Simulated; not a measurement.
HgPd: frozen-core PAW against all-electron methods

```
Hg Pd
1.0
     3.06139    0.00000    0.00000
     0.00000    3.06139    0.00000
     0.00000    0.00000    3.77477
Hg Pd
1 1
Cartesian
  0.0000 0.0000 0.0000
  1.5307 1.5307 1.8874
```

Atom numbers follow the list: Hg1, Pd2.

Structure from Materials Project entry mp-2685 (possibly hypothetical), not relaxed further.

Spin polarisation is left out, and whether a magnetic state lies lower isn't shown here.

Methods: DFT, PBE, PAW with the program's default frozen-core files, fully relativistic files with spin-orbit coupling; DFT, PBE, all-electron LAPW, Dirac equation with spin-orbit coupling.

For PAW: a Γ-centred 12×12×10 k mesh, Fermi–Dirac smearing of 0.08 eV, cutoff 420 eV, no spin polarisation. LAPW targets a basis error of 0.5 meV/atom. The runs share mesh, smearing and spin set-up. Plane-wave (PAW) pressures include the program's estimate of the Pulay term.

Stress and pressure are positive in compression.

Levels count from the Fermi level.

PAW results:

```tsv
quantity	PAW
pressure (GPa)	1.18
stress xx (GPa)	1.25
stress zz (GPa)	1.05
highest filled level at Z (eV)	-1.465
lowest empty level at Z (eV)	11.314
highest filled level at A (eV)	-0.816
lowest empty level at A (eV)	1.484
highest filled level at M (eV)	-0.387
lowest empty level at M (eV)	0.364
```

**Question.** What does all-electron LAPW give for the same quantities?

**Answer.** 
| quantity | LAPW |
| --- | --- |
| pressure (GPa) | 1.13 |
| stress xx (GPa) | 1.19 |
| stress zz (GPa) | 1.00 |
| highest filled level at Z (eV) | -1.464 |
| lowest empty level at Z (eV) | 11.313 |
| highest filled level at A (eV) | -0.816 |
| lowest empty level at A (eV) | 1.486 |
| highest filled level at M (eV) | -0.387 |
| lowest empty level at M (eV) | 0.363 |

Time and hardware: of two timed runs behind this (inputs of 2 atoms), the shorter took 65 s of wall time and the longer 19 min, on one thread (processor not recorded). Launch command: `dft run input.yaml --threads 1 --pin off --max-ram 2048MiB --backend cpu --events-out ev --progress --plain --runs-dir out`. The program was a development build.
